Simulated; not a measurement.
# GaAs: convergence with k mesh

Input of the first run (k mesh 3 × 3 × 2); the others differ in this setting and in those tied to it:

The input input.yaml:

```yaml
crystal:
  lattice:
    - [-2.47805, 2.631704, 1.484833]
    - [2.47805, -2.631704, 1.484833]
    - [2.47805, 2.631704, -1.484833]
  atoms:
    - { symbol: As, position: [0.963738, 0.952197, 0.000105] }
    - { symbol: Ga, position: [0.601081, 0.098865, 0.494457] }
hamiltonian:
  xc: lda
  pseudopotentials: { kind: paw }
kpoints:
  mp_grid: { grid: [3, 3, 2] }
scf:
  occupations: { method: gaussian, width: 0.1 }
output:
  forces: true
  stress: true
  eigenvalues: true
```

Potentials or basis: built-in PAW.

Launch:

```console
$ dft run input.yaml --threads 2 --pin off --max-ram 5632MiB --backend cpu --events-out ev --progress --plain --runs-dir out
```

The cell isn't the ideal one: atoms moved at random, drawn with an rms of 0.05 Å.

The cell comes from a database or a generator and needn't be the stable form of this composition.

Hardware: 2 threads of Arm Neoverse V2, on a shared host.

| k mesh | energy less the tightest run, at zero smearing (meV/atom) | pressure (GPa) | largest force (eV/Å) | SCF cycles | CPU time (s) | peak memory (GiB) |
| --- | --- | --- | --- | --- | --- | --- |
| 3 × 3 × 2 | -60.06 | -6.84 | 0.215 | 7 | 0.9 | 0.28 |
| 4 × 4 × 3 | -4.55 | -6.56 | 0.075 | 8 | 1.9 | 0.3 |
| 5 × 5 × 4 | 66.83 | -5.45 | 0.072 | 8 | 3.5 | 0.33 |
| 6 × 6 × 4 | 19.09 | -5.36 | 0.120 | 8 | 4.8 | 0.35 |
| 7 × 8 × 5 | -4.48 | -5.76 | 0.088 | 7 | 7.7 | 0.39 |
| 9 × 9 × 7 | -4.02 | -5.72 | 0.113 | 7 | 15 | 0.48 |
| 12 × 12 × 8 | 0.72 | -5.57 | 0.114 | 7 | 31 | 0.66 |
| 14 × 14 × 10 | 0.74 | -5.50 | 0.118 | 7 | 53 | 0.92 |
| 17 × 17 × 12 | 0.00 | -5.54 | 0.116 | 7 | 94 | 1.4 |

Against the tightest run, the energy stays within 1 meV/atom from 12 × 12 × 8 on; the pressure stays within 0.1 GPa from 12 × 12 × 8 on; the largest force stays within 0.005 eV/Å from 9 × 9 × 7 on. Meshes of other sizes hit other points, so gaps and Fermi surfaces needn't settle smoothly. The tightest run that finished is the yardstick and may itself not be fully converged.

Caveat, for the tightest run too: the PAW data sets come from PBE, with cores solved anew for the run's functional, which leaves a small shift of forces and pressure.
